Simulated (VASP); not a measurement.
TbAg2 under changes of volume

One of the cells (21.635 Å³/atom); the others are scaled copies at fixed shape and fractional positions:

```
Tb Ag
1.0
    -1.86678    1.86678    4.65613
     1.86678   -1.86678    4.65613
     1.86678    1.86678   -4.65613
Tb Ag
1 2
Direct
  0.00000 0.00000 0.00000
  0.67500 0.67500 0.00000
  0.32500 0.32500 0.00000
```

```yaml
Program: VASP 6.6.1
Functional: PBE
Potentials_or_basis: VASP PAW PBE potentials, release 64 (Tb, Ag)
Cutoff: 520 eV
k_mesh: 10 × 10 × 10
Occupations: fermi-dirac, width 0.05 eV
Spin: collinear spin, ferromagnetic start
Starting_moments: "[6.0, 0.0, 0.0] μB"
```

| volume (Å³/atom) | energy over the lowest point (meV/atom) | pressure (GPa) | moment (μB per cell) | largest force (eV/Å) |
| --- | --- | --- | --- | --- |
| 19.938 | 53.30 | 9.8 | 5.91 | 0.196 |
| 20.362 | 24.00 | 7.6 | 5.93 | 0.171 |
| 20.786 | 27.51 | 5.7 | 5.95 | 0.141 |
| 21.635 | 5.90 | 2.4 | 5.93 | 0.126 |
| 22.059 | ? | ? | ? | ? |
| 22.483 | 0.00 | -0.2 | 5.92 | 0.115 |

Task: What does the run at 22.059 Å³/atom give?

Result: Energy over the lowest point 1.21 meV/atom; pressure 1.0 GPa; moment 5.92 μB per cell; largest force 0.120 eV/Å.

The energies don't lie on one smooth curve, so no fit is given. The run at 20.362 Å³/atom lies farthest off, from a change of basis, grid or state.

Energies are extrapolated to zero smearing.

Caveats: the magnetic or orbital state may not be the lowest; without U or exact exchange the f levels are misplaced, which can close gaps and shift moments and volumes.

Cost: 6 timed runs behind this (PBE equation of state; inputs of 3 atoms) took 13 to 14 min of wall time each (median 14 min), on one MPI rank of Intel Xeon 6975P-C (Granite Rapids). Launch command: `mpirun -np 1 vasp_std > vasp.out`. The hosts were shared with other jobs.
